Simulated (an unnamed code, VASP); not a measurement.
# Ga35HN36 (V_Ga-H) in two plane-wave programs, part 2 of 2

One calculation is typed for both programs; each brings its own data sets. How far apart do they land? Of the first pair: The structure shown is the start of the unnamed-code relaxation below; VASP solves that cell, so the two are compared at the walk's first step.

VASP 6.6.1 and the unnamed code.

So far: Set-up; the unnamed code: relaxation, r2SCAN.

### Step 3. VASP: single point, r2SCAN, start cell, pair 1

Level of this step: r2SCAN, spin-polarised from a ferromagnetic start; plane waves and PAW (Ga_d, N, H) (VASP).

The same cell, functional and mesh now go to VASP, with its own data sets.

Lines of VASP's logs that name or quote its potential files are left out.

Input file INCAR:

```
SYSTEM = Ga35HN36
PREC = Accurate
ENCUT = 580
EDIFF = 1E-06
NELM = 200
ISMEAR = 0
SIGMA = 0.01
LREAL = Auto
ALGO = Normal
METAGGA = R2SCAN
LASPH = .TRUE.
NELECT = 638
NBANDS = 370
ISPIN = 2
MAGMOM = 0 0 0 0 0 0 0 0 0 0 0 0 0 0 0 0 0 0 0 0 0 0 0 0 0 0 0 0 0 0 0 0 0 0 0 0.02 0.02 0.02 0.01 0.17 0.02 0.02 0.01 0.02 0.02 0.02 0.02 0.04 0.02 0.02 0.02 0.44 0.03 0.02 0.07 0.01 0.02 0.02 0.02 0.02 0.02 0.02 0.02 0.1 0.03 0.02 0.01 0.02 0.02 0.02 0.02 0
LORBIT = 11
LWAVE = .FALSE.
LCHARG = .FALSE.
ISIF = 2
ISYM = 0
NUPDOWN = 2
GGA_COMPAT = .FALSE.
LMIXTAU = .TRUE.
```

Input file POSCAR:

```
Ga35HN36
1.0
    9.5498178172      0.0000000000      0.0000000000
   -4.7749089086      8.2703848312      0.0000000000
    0.0000000000      0.0000000000     10.3676634614
Ga N H
35 36 1
Direct
    0.2183058452      0.1122075960      0.2471145027
    0.1095064223      0.2169185638      0.4974119790
    0.2270457084      0.1129330762      0.7523392353
    0.1081127412      0.2164349104      0.0009005441
    0.2252904950      0.4415755826      0.2505868376
    0.1079424232      0.5507603446      0.4967368028
    0.2217021596      0.4419383227      0.7538824952
    0.1091989917      0.5507603446      0.0024438041
    0.2260250127      0.7831558183      0.2476932251
    0.1116228072      0.8862949125      0.5035850189
    0.2195521191      0.7811002912      0.7487704466
    0.1121139788      0.8858112590      0.0030225266
    0.5527277625      0.1054364480      0.2477896789
    0.4429431307      0.2251406722      0.4962545340
    0.5615671478      0.1139003830      0.7503137065
    0.4411519847      0.2171603906      0.0021544429
    0.5574014970      0.4479839905      0.2456676964
    0.5551428969      0.4392782288      0.7511817903
    0.4456972877      0.5609170667      0.0014792666
    0.5601177517      0.7792865908      0.2527088200
    0.4419287900      0.8907687067      0.4962545340
    0.5561559806      0.7826721649      0.7472271866
    0.4423120700      0.8925824071      0.9983927467
    0.8867493492      0.1051946213      0.2502010226
    0.7774634070      0.2229642317      0.4948077278
    0.8837331819      0.1062828415      0.7481917241
    0.7768082278      0.2264707191      0.9975246630
    0.8872515728      0.4393991421      0.2471145027
    0.7758927412      0.5496721244      0.5003055914
    0.8842970253      0.4437520230      0.7523392353
    0.7812010702      0.5609170667      0.9975246630
    0.8914211139      0.7798911576      0.2538662650
    0.7796813284      0.8946379341      0.5008843139
    0.8941243021      0.7819466847      0.7515676053
    0.7794663967      0.8906477933      0.0040835178
    0.2186619185      0.1057991880      0.4356815802
    0.1155153510      0.2276798527      0.1892422538
    0.2177281734      0.1074919751      0.9409063128
    0.1103765333      0.2174022173      0.6854003341
    0.2196414405      0.4455657234      0.4417581663
    0.1160271072      0.5549923122      0.1875060863
    0.2177403885      0.4453238967      0.9364694404
    0.1072267873      0.5541459187      0.6915733739
    0.2239469312      0.7833976450      0.4364532102
    0.1151269685      0.8870203926      0.1880848088
    0.2219009368      0.7723945294      0.9379162466
    0.1150688379      0.8931869739      0.6850145191
    0.5507749350      0.1067664949      0.4356815802
    0.4496859090      0.2273171126      0.1886635313
    0.5583317082      0.1101520689      0.9342510042
    0.4428384166      0.2251406722      0.6910911052
    0.5602200949      0.4462912035      0.4350064040
    0.4423614747      0.5580151461      0.1848053814
    0.5542751121      0.4450820700      0.9333829205
    0.4454424392      0.5578942328      0.6923450039
    0.5563654087      0.7826721649      0.4355851265
    0.4482223281      0.8870203926      0.1894351613
    0.5597680334      0.7811002912      0.9346368192
    0.4404173731      0.8877458728      0.6914769202
    0.8940978574      0.1117239426      0.4363567565
    0.7772808739      0.2194577444      0.1837443901
    0.8931629492      0.1102729823      0.9399417753
    0.7751249734      0.2161930837      0.6878116778
    0.8901427977      0.4489512974      0.4409865364
    0.7821692285      0.5542668320      0.1885670776
    0.8902182907      0.4461702902      0.9425460265
    0.7794371308      0.5611588934      0.6865577790
    0.8831712592      0.7755382767      0.4392503689
    0.7777281892      0.8842393854      0.1902067913
    0.8835739160      0.7752964500      0.9356978104
    0.7812410317      0.8866576525      0.6863648716
    0.5025057143      0.6617588071      0.4693439383
```

Input file KPOINTS:

```
Points of the shifted mesh
1
Reciprocal
 0.2500000000  0.2500000000  0.2500000000 1
```

Potentials, in the order of the species: Ga_d, N and H (PBE family, release 64).

Run with:

```bash
> export OMP_NUM_THREADS=3
> mpirun -np 1 vasp_std
```

Numbers of over 12 decimals in the logs are rounded to 6 here.

Output:

```text
[banner, memory and clock lines left out]
running    1 mpi-ranks, on    1 nodes
[...]
Offloading initialized ...    1 GPUs detected
[...]
|                                                                             |
|               ----> ADVICE to this user running VASP <----                  |
|                                                                             |
|     You enforced a specific xc type in the INCAR file but a different       |
|     [... a line on the potential file left out ...]
|     I HOPE YOU KNOW WHAT YOU ARE DOING!                                     |
|                                                                             |

 LDA part: xc-table for (None), standard interpolation
 POSCAR, INCAR and KPOINTS ok, starting setup
[...]
entering main loop
       N       E                     dE             d eps       ncg     rms          rms(c)
DAV:   1     0.131510650959E+05    0.13151E+05   -0.24122E+05  1480   0.351E+03
DAV:   2     0.267073652225E+04   -0.10480E+05   -0.10034E+05  1480   0.103E+03
DAV:   3    -0.406417250820E+03   -0.30772E+04   -0.29050E+04  1736   0.358E+02
DAV:   4    -0.871774183344E+03   -0.46536E+03   -0.45126E+03  1576   0.138E+02
DAV:   5    -0.938266885745E+03   -0.66493E+02   -0.65764E+02  2536   0.497E+01BRMIX: very serious problems
 the old and the new charge density differ
 old charge density:   636.00000 new  638.00001
    0.435E+01
DAV:   6    -0.754384007913E+03    0.18388E+03   -0.21074E+02  2288   0.649E+01    0.137E+01
DAV:   7    -0.760212977641E+03   -0.58290E+01   -0.61892E+01  1680   0.198E+01    0.111E+01
DAV:   8    -0.761184129223E+03   -0.97115E+00   -0.13279E+01  1872   0.275E+01    0.781E+00
DAV:   9    -0.760850288957E+03    0.33384E+00   -0.30334E+00  1712   0.934E+00    0.438E+00
[...]
DAV:  29    -0.761081310738E+03   -0.14113E-05   -0.45194E-05  1936   0.830E-02    0.464E-03
DAV:  30    -0.761081314081E+03   -0.33432E-05   -0.26342E-05  1720   0.206E-02    0.270E-03
DAV:  31    -0.761081314974E+03   -0.89296E-06   -0.43739E-06  1224   0.120E-02
   1 F= -.76108131E+03 E0= -.76108131E+03  d E =-.754254E-35  mag=     2.0000
```

Hardware: 1 × NVIDIA H100 80GB HBM3 (shared with other runs) with 1 MPI rank × 3 threads of AMD EPYC 7R13 (Zen 3), shared host.

Parts of OUTCAR (step 3):

```text
  FREE ENERGIE OF THE ION-ELECTRON SYSTEM (eV)
  ---------------------------------------------------
  free  energy   TOTEN  =      -761.0813149741 eV

  energy  without entropy=     -761.0813149741  energy(sigma->0) =     -761.08131497

 magnetization (x)
# of ion       s       p       d       tot
------------------------------------------
    1        0.005  -0.000  -0.000   0.004
    2        0.002  -0.002   0.002   0.001
    3        0.005   0.001  -0.000   0.005
    4        0.006   0.001  -0.000   0.007
    5        0.001   0.001   0.003   0.005
    6       -0.001  -0.002   0.004   0.000
    7       -0.002  -0.006   0.005  -0.003
    8        0.003   0.001   0.000   0.004
    9        0.005   0.001  -0.000   0.006
   10        0.003  -0.000  -0.000   0.002
   11        0.004   0.001  -0.000   0.004
   12        0.006  -0.001  -0.000   0.005
   13        0.006   0.000  -0.000   0.006
[...]
--------------------------------------------------
tot          0.420   0.982   0.028   1.430

[... 1 further part left out ...]
```

The run ends at a pressure of 6.50 GPa, with forces up to 2.3 eV/Å.

### Step 4. Differences

Known differences besides the potentials themselves: VASP starts from the moments at which the unnamed code ended; VASP keeps PBE cores, the unnamed code makes them for the functional; fixed occupations in the unnamed code, narrow Gaussian smearing in VASP; the cutoff is 500 eV in the unnamed code and 580 eV in VASP (PREC = Accurate, projectors in real space). Total energies have different zeros and are not compared.

Forces on 10 of the 72 atoms, those with the largest forces and the largest differences (eV/Å; atoms numbered as in POSCAR):

```
atom         unnamed x, y, z            VASP x, y, z
 Ga2     0.754, 2.080, 0.307     0.771, 2.129, 0.307
 Ga5    -0.316, 1.083, 1.780    -0.321, 1.108, 1.837
 Ga7    0.018, 0.289, -1.830   -0.012, 0.265, -1.853
Ga17     0.017, 0.259, 1.608     0.011, 0.269, 1.640
Ga18   -0.718, 1.594, -1.301   -0.681, 1.599, -1.337
Ga29   -1.680, 0.569, -0.256   -1.701, 0.571, -0.269
 N40  -0.380, -1.055, -0.921  -0.304, -1.039, -0.907
 N51   1.108, -0.914, -0.699   1.125, -0.933, -0.724
 N52   0.583, -0.789, -0.342   0.523, -0.749, -0.326
 H72   -0.209, 0.860, -0.362   -0.205, 0.792, -0.350
```

The forces differ by 17 meV/Å r.m.s., which is 2.5 % of the r.m.s. force of 0.693 eV/Å (both taken over all components). Moments aren't recorded for both runs of this pair, so they may hold unlike magnetic states. The cell carries a charge of -2 e against a uniform background, so its pressure also hangs on how the neutralising background is counted, and in a defect's cell a gap may be the spacing between its levels.

### Step 5. The unnamed code: relaxation, r2SCAN

This run makes the geometry at which the two programs are then compared.

The structure compared here is the end of the unnamed-code relaxation.

This is the run of step 2 again, met here at its other cell.

### Step 6. VASP: single point, r2SCAN, relaxed atoms in a fixed cell, pair 2

The same cell, functional and mesh now go to VASP, with its own data sets.

INCAR is that of step 3.

Input file POSCAR:

```
Ga35HN36
1.0
    9.5498178300     -0.0000000087      0.0000000000
   -4.7749089075      8.2703848243      0.0000000000
    0.0000000000      0.0000000000     10.3676634600
Ga N H
35 36 1
Direct
    0.2222200000      0.1112700000      0.2496900000
    0.1136600000      0.2263900000      0.4990400000
    0.2227600000      0.1119500000      0.7492200000
    0.1115300000      0.2230100000      0.9990600000
    0.2216500000      0.4437400000      0.2519300000
    0.1149300000      0.5550400000      0.4999900000
    0.2289000000      0.4473800000      0.7451600000
    0.1116600000      0.5552900000      0.9990400000
    0.2219400000      0.7770500000      0.2498200000
    0.1111900000      0.8893300000      0.5000100000
    0.2227900000      0.7773900000      0.7496100000
    0.1115300000      0.8892800000      0.9997300000
    0.5554900000      0.1110300000      0.2504400000
    0.4428900000      0.2218800000      0.5008500000
    0.5562900000      0.1113200000      0.7496400000
    0.4449200000      0.2224900000      0.9991800000
    0.5546200000      0.4446300000      0.2486400000
    0.5539300000      0.4471100000      0.7469900000
    0.4439800000      0.5548900000      0.9965500000
    0.5540500000      0.7750300000      0.2477100000
    0.4422800000      0.8879700000      0.5012000000
    0.5541800000      0.7734000000      0.7487700000
    0.4449400000      0.8892100000      0.9998500000
    0.8896400000      0.1110600000      0.2507100000
    0.7783000000      0.2222400000      0.4992200000
    0.8901500000      0.1117600000      0.7493400000
    0.7782600000      0.2224800000      0.0000100000
    0.8897100000      0.4452000000      0.2503500000
    0.7784900000      0.5576200000      0.5020900000
    0.8902000000      0.4446400000      0.7494600000
    0.7777200000      0.5552300000      0.9992600000
    0.8887000000      0.7773300000      0.2497600000
    0.7783900000      0.8880600000      0.5014300000
    0.8892300000      0.7779500000      0.7501500000
    0.7778100000      0.8893800000      0.9999600000
    0.2219100000      0.1107300000      0.4380000000
    0.1106400000      0.2209200000      0.1867600000
    0.2226100000      0.1111500000      0.9377100000
    0.1114100000      0.2222400000      0.6878800000
    0.2071800000      0.4373100000      0.4329300000
    0.1109400000      0.5562300000      0.1866400000
    0.2211000000      0.4438200000      0.9374200000
    0.1116700000      0.5559500000      0.6883100000
    0.2216600000      0.7778800000      0.4382300000
    0.1111000000      0.8887700000      0.1882300000
    0.2227500000      0.7782200000      0.9380200000
    0.1116300000      0.8890800000      0.6884200000
    0.5550500000      0.1090600000      0.4388100000
    0.4440900000      0.2213400000      0.1874300000
    0.5562000000      0.1112400000      0.9381500000
    0.4450400000      0.2219900000      0.6885200000
    0.5674300000      0.4341900000      0.4321500000
    0.4433300000      0.5542700000      0.1866000000
    0.5567400000      0.4435800000      0.9386300000
    0.4471700000      0.5571300000      0.6954500000
    0.5573600000      0.7821100000      0.4360300000
    0.4443700000      0.8887600000      0.1884300000
    0.5565700000      0.7794400000      0.9396700000
    0.4451300000      0.8892100000      0.6887000000
    0.8866300000      0.1080500000      0.4387000000
    0.7780100000      0.2224100000      0.1886700000
    0.8890700000      0.1112500000      0.9379500000
    0.7783500000      0.2225400000      0.6878800000
    0.8885400000      0.4450300000      0.4385600000
    0.7782100000      0.5558300000      0.1873500000
    0.8892600000      0.4443900000      0.9379200000
    0.7792500000      0.5560400000      0.6892500000
    0.8892800000      0.7779400000      0.4383100000
    0.7773400000      0.8885300000      0.1885300000
    0.8892800000      0.7780700000      0.9384800000
    0.7784500000      0.8893600000      0.6889800000
    0.4956000000      0.6652700000      0.4704100000
```

KPOINTS is that of step 3.

Output:

```text
[banner, memory and clock lines left out]
running    1 mpi-ranks, on    1 nodes
[...]
Offloading initialized ...    1 GPUs detected
[...]
[... a notice as in an earlier step ...]

 LDA part: xc-table for (None), standard interpolation
 POSCAR, INCAR and KPOINTS ok, starting setup
[...]
entering main loop
       N       E                     dE             d eps       ncg     rms          rms(c)
DAV:   1     0.131539069693E+05    0.13154E+05   -0.24148E+05  1480   0.351E+03
DAV:   2     0.267926259986E+04   -0.10475E+05   -0.10024E+05  1480   0.102E+03
DAV:   3    -0.405732820733E+03   -0.30850E+04   -0.29042E+04  1744   0.358E+02
DAV:   4    -0.877595674372E+03   -0.47186E+03   -0.45952E+03  1568   0.138E+02
DAV:   5    -0.940465529572E+03   -0.62870E+02   -0.62079E+02  2544   0.489E+01BRMIX: very serious problems
 the old and the new charge density differ
 old charge density:   636.00000 new  637.99999
    0.436E+01
DAV:   6    -0.756635774626E+03    0.18383E+03   -0.21205E+02  2288   0.630E+01    0.134E+01
DAV:   7    -0.762627140965E+03   -0.59914E+01   -0.63924E+01  1680   0.157E+01    0.115E+01
DAV:   8    -0.762898795735E+03   -0.27165E+00   -0.60309E+00  2032   0.142E+01    0.672E+00
DAV:   9    -0.763521432429E+03   -0.62264E+00   -0.35400E+00  2024   0.751E+00    0.406E+00
[...]
DAV:  20    -0.763148387978E+03   -0.51258E-05   -0.64677E-05  1800   0.227E-02    0.577E-03
DAV:  21    -0.763148385463E+03    0.25152E-05   -0.56537E-06  1424   0.183E-02    0.358E-03
DAV:  22    -0.763148385754E+03   -0.29109E-06   -0.16335E-06   984   0.146E-02
   1 F= -.76314839E+03 E0= -.76314839E+03  d E =-.107991E-14  mag=     2.0000
```

Parts of OUTCAR (step 6):

```text
  FREE ENERGIE OF THE ION-ELECTRON SYSTEM (eV)
  ---------------------------------------------------
  free  energy   TOTEN  =      -763.1483857541 eV

  energy  without entropy=     -763.1483857541  energy(sigma->0) =     -763.14838575

 magnetization (x)
# of ion       s       p       d       tot
------------------------------------------
    1        0.005   0.000  -0.000   0.005
    2        0.003  -0.003   0.003   0.002
    3        0.005   0.000  -0.000   0.005
    4        0.005   0.000  -0.000   0.005
    5        0.002  -0.003   0.004   0.002
    6       -0.001  -0.000   0.006   0.005
    7        0.002   0.001   0.001   0.004
    8        0.004  -0.000  -0.000   0.004
    9        0.005   0.001  -0.000   0.006
   10        0.005  -0.000  -0.001   0.004
   11        0.005   0.000  -0.000   0.005
   12        0.006   0.000  -0.000   0.006
   13        0.005   0.000  -0.000   0.005
[...]
--------------------------------------------------
tot          0.420   0.976   0.038   1.434

[... 1 part as in an earlier step ...]
```

The run ends at a pressure of 6.51 GPa, with forces up to 0.074 eV/Å.

### Step 7. Side by side

What differs besides the data sets and the points named for the pairs above, as far as they apply: site moments are counted in spheres of each program's own size. Total energies have different zeros and are not compared.

The two programs side by side:

```csv
quantity,unnamed code,VASP,difference
"total moment, fixed by the input (μB)",2.00,2.00,0.00
moment on N52 (μB),0.44,0.42,+0.01
moment on N40 (μB),0.17,0.16,+0.01
moment on N64 (μB),0.10,0.09,+0.01
moment on N55 (μB),0.07,0.06,0.00
```

The cell carries a charge of -2 e against a uniform background, so its pressure also hangs on how the neutralising background is counted, and in a defect's cell a gap may be the spacing between its levels.

### Step 8. Outcome

| Quantity | Value |
| --- | --- |
| r.m.s. force difference (single point, r2SCAN, start cell, pair 1) | 2.5 % of the r.m.s. force |
| difference in moment on N52 (single point, r2SCAN, relaxed atoms in a fixed cell, pair 2) | 0.014 μB |

What this shows: The r.m.s. force difference is 2.5 % of the r.m.s. force (single point, r2SCAN, start cell, pair 1), within the 3 % picked in this series as the mark of a large difference. How closely two codes agree says nothing of how well the functional describes the real material.

[Lines on the potential files, build, host, timing and source positions are cut from VASP's logs without a mark.]

[Logs are printed without paths, hosts, clocks, repeated set-up lines and the standing remarks that a program may print on its own settings, such as how far it seeks lower states.]

[Hosts, paths, dates, database ids (printed as entryN), source tags and the programs' standing remarks are cut or masked in the printed files.]

[VASP runs that did not converge can be left out without a line of their own.]
